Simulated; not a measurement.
**Energy ranking of GaMo3 structures**

Level of theory: DFT PBE, scalar-relativistic, plane waves, PAW. All cells share a 420 eV cutoff and Γ-centred k meshes spaced at most about 0.3 Å⁻¹ (about 0.25 or finer for metals, 2π included). No spin polarisation.

The zero of energy is the elements' standard structures at the same level; no fitted shifts are applied.

Temperature and zero-point effects are left out. Larger cells and other orderings weren't all tried, so the list isn't exhaustive. For metals, differences of a few meV/atom aren't resolved.

Invented guesses and database cells were relaxed alike, and ends that match in structure were merged. ΔE counts from the first row. Coordination counts all near atoms (those within 1.25 times the shortest distance at each site; a plus sign parts nearer from farther groups; a slash parts the counts of unlike sites). The ends were matched against large subsets of the Crystallography Open Database and the Materials Project, so a missing match doesn't prove that a structure is unreported.

| # | reached from | type and space group | atoms | Å³/atom | coordination | ΔE (meV/atom) | gap on mesh (eV) | in databases |
| --- | --- | --- | --- | --- | --- | --- | --- | --- |
| 1 | a measured cell (COD) | A15, Pm-3n (No. 223) | 8 | 15.3 | Ga 12, Mo 2+12 | 0 | 0.00 | COD |
| 2 | Ni3Sn (D0_19) type (P6_3/mmc) | Ni3Sn (D0_19), P6_3/mmc (No. 194) | 8 | 15.6 | Ga 12, Mo 12 | 171 | 0.00 | no match |
| 3 | TiAl3 (D0_22) type (I4/mmm) | TiAl3 (D0_22), I4/mmm (No. 139) | 4 | 15.5 | Ga 4+8, Mo 4+8 | 261 | 0.00 | no match |
| 4 | random cell | BiF3 (D0_3), Fm-3m (No. 225) | 4 | 15.5 | Ga 8+6, Mo 8+6 | 263 | 0.00 | no match |
| 5 | random cell | P3m1 (No. 156) | 4 | 16.5 | Ga 10, Mo 8/1+9/12 | 678 | 0.00 | no match |
| 6 | ReO3 type (Pm-3m) | ReO3, Pm-3m (No. 221) | 4 | 25.2 | Ga 6, Mo 2 | 2850 | 0.00 | no match |

The lowest: Space group Pm-3n (No. 223), cubic, a = 4.965 Å. Around Ga lie 12 Mo at 2.78 Å; Mo is surrounded by 2 Mo at 2.48 Å, 4 Ga at 2.78 Å and 8 Mo at 3.04 Å. Its energy over the elements is −0.16 eV/atom. It is a structure that the Crystallography Open Database (COD) lists.

```cif
data_structure
_symmetry_space_group_name_H-M 'Pm-3n'
_symmetry_Int_Tables_number 223
_cell_length_a 4.9646
_cell_length_b 4.9646
_cell_length_c 4.9646
_cell_angle_alpha 90.000
_cell_angle_beta 90.000
_cell_angle_gamma 90.000
_cell_volume 122.36
loop_
_atom_site_label
_atom_site_type_symbol
_atom_site_symmetry_multiplicity
_atom_site_Wyckoff_symbol
_atom_site_fract_x
_atom_site_fract_y
_atom_site_fract_z
_atom_site_occupancy
Ga1 Ga 2 a 0.00000 0.00000 0.00000 1
Mo1 Mo 6 c 0.25000 0.00000 0.50000 1
```

The second: Space group P6_3/mmc (No. 194), hexagonal, a = 5.589 Å, c = 4.608 Å. Ga has 12 Mo at 2.80–2.85 Å; Mo has 8 Mo at 2.67–2.92 Å and 4 Ga at 2.80–2.85 Å. Counting all near atoms, the first has Ga 12, Mo 2+12 and the second has Ga 12, Mo 12. Shaken at random and relaxed again, row 1 came back. Cells without such a test can be saddle points. Some structure types and database cells were kept out of the candidates from the start, so a known form may be missing.
